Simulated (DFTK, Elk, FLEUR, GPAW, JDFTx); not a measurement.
## Fitting the PBEsol energy curve of LiCl

```
CELL_PARAMETERS angstrom
0.00000 2.56477 2.56477
2.56477 0.00000 2.56477
2.56477 2.56477 0.00000
ATOMIC_POSITIONS crystal
Cl 0.50000 0.50000 0.50000
Li 0.00000 0.00000 0.00000
```

The cell was scaled at fixed shape and fractions and run with JDFTx, PseudoDojo-SR-PBEsol-0.4.1-standard with smoothed tails, cutoff 1007 eV; PBEsol, k mesh 9 × 9 × 9 on the cell of 2 atoms, fermi-dirac occupations of 0.05 eV, no spin polarisation, no spin-orbit coupling. Energies are those that the program minimises, any entropy of the smearing included.

```csv
V (Å³/atom),energy over the lowest row (meV/atom)
15.8589,0.939
16.1963,0.000
16.5337,0.615
16.8712,?
17.2086,5.872
17.5460,10.234
17.8834,15.592
```

**Question.** Fit the third-order Birch-Murnaghan form, give V0, B0 and B′, and predict the energy left open.

**Answer.** With y = (V0/V)^(2/3), E = E0 + (9 V0 B0/16) [(y - 1)³ B′ + (y - 1)² (6 - 4y)]. Least squares through the rows shown give V0 = 16.2253 Å³/atom, E0 = -0.006 meV, B0 = 35.13 GPa (1 eV/Å³ = 160.218 GPa) and B′ = 4.38, with a largest miss of 0.002 meV. At V = 16.8712 the form with these constants gives 2.622 meV; the run gave 2.620 meV an atom. Other set-ups at this level, from all their volumes (Å³/atom, GPa): DFTK, PseudoDojo SR PBEsol 0.4.1 standard (PBEsol): V0 16.225, B0 35.13; Elk, all-electron APW+lo, large basis: V0 16.228, B0 35.04; FLEUR, all-electron, FLAPW: V0 16.225, B0 35.06; GPAW, PAW data sets generated for this functional: V0 16.287, B0 34.96.

Wall time of the runs with 2 atoms in the input, where recorded: PBEsol equation of state in GPAW, 42 s on one thread of Intel Xeon 6975P-C (Granite Rapids). The hosts were shared, so the times are rough.
